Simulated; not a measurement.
SrC2, 3 atoms in the cell. Symmetry: I4/mmm, No. 139, tetragonal system. The conventional cell has a = 4.114 Å, b = 4.114 Å, c = 6.766 Å, α = 90.00°, β = 90.00°, γ = 90.00°. Sr (site symmetry 4/mmm) is surrounded by 10 C at 2.79 to 2.97 Å. Around C (site symmetry 4mm) lie 1 C at 1.19 Å. 

- Program: an electronic-structure code
- Task: band structure
- Functional: PBEsol
- Potentials or basis: all-electron LAPW, scalar-relativistic
- Cutoff: 687 eV (chosen from the basis error)
- Basis error allowed: 0.002 eV/atom
- k mesh: 9 × 9 × 9
- Occupations: fermi-dirac, width 0.05 eV
- Spin: no spin polarisation

Potentials or basis: all-electron LAPW, scalar-relativistic.

Launch:

```sh
$ dft run input.yaml --threads 2 --pin off --max-ram 8192MiB --backend cpu --events-out ev --progress --plain --runs-dir out
```

Hardware: 2 threads of Intel(R) Xeon(R) Processor @ 2.50GHz (Skylake/Cascade Lake), on a shared host.

Task: How long does it take, and how much memory?

Result: It took 93 s on 2 threads of Intel(R) Xeon(R) Processor @ 2.50GHz (Skylake/Cascade Lake), with other jobs on the host, peak memory 0.95 GiB. Counts: scf iterations 8, plane waves 2367, k points 75, bands 24.
